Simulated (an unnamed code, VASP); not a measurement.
## InAs in VASP and in the unnamed code

```
In As
1.0
     4.31140    0.00000    0.00000
    -2.15570    3.73378    0.00000
     0.00000    0.00000    7.08879
In As
2 2
Direct
  0.33333 0.66667 0.00059
  0.66667 0.33333 0.50059
  0.33333 0.66667 0.37491
  0.66667 0.33333 0.87491
```

Measurements of this composition are mostly on another form, of space group No. 216.

Alike in both runs: task relaxation of cell and atoms; functional PBE; dispersion D4; k mesh 7 × 7 × 4; occupations fermi-dirac, width 0.05 eV; no spin polarisation.

|  | VASP | unnamed code |
| --- | --- | --- |
| version | VASP 6.6.1 | unnamed code |
| potentials or method | VASP PAW PBE potentials, release 64 (In_d, As) | unnamed-code PAW |
| plane-wave cutoff (eV) | 600 | 420 |
| valence electrons in the cell | 36 | 56 |

|  | VASP | unnamed code | unnamed code less VASP |
| --- | --- | --- | --- |
| gap on the k mesh at the Fermi level, each at its own relaxed structure (eV) | none | none | - |
| relaxed volume (Å³/atom) | 28.55 | 28.49 | -0.062 |
| relaxed cell length with the largest relative difference (Å) | 4.313 | 4.308 | -0.0045 |

A gap of «none» marks a metal or a gap that the smearing closes. The two sets of potentials don't hold the same shells in valence.

Caveats: pairwise dispersion overbinds metals, which lowers pressure and volume; this crystal is a semiconductor, whose small gap the functional closes, so the metal is an error of the method; the plane-wave basis is chosen anew once the cell has moved, so the energies of steps on either side of that aren't comparable (unnamed code).

Cost of the runs:

- unnamed code: 24 s of wall time on 2 threads of an Intel Xeon at 2.5 GHz (Skylake/Cascade Lake), started by `dft run input.yaml --threads 2 --pin off --max-ram 5632MiB --backend cpu --events-out ev --progress --plain --runs-dir out`.

Each run was timed once on a host shared with other jobs, which can slow it. The unnamed code's time covers its whole relaxation, of 3 steps. The unnamed code was a development build.
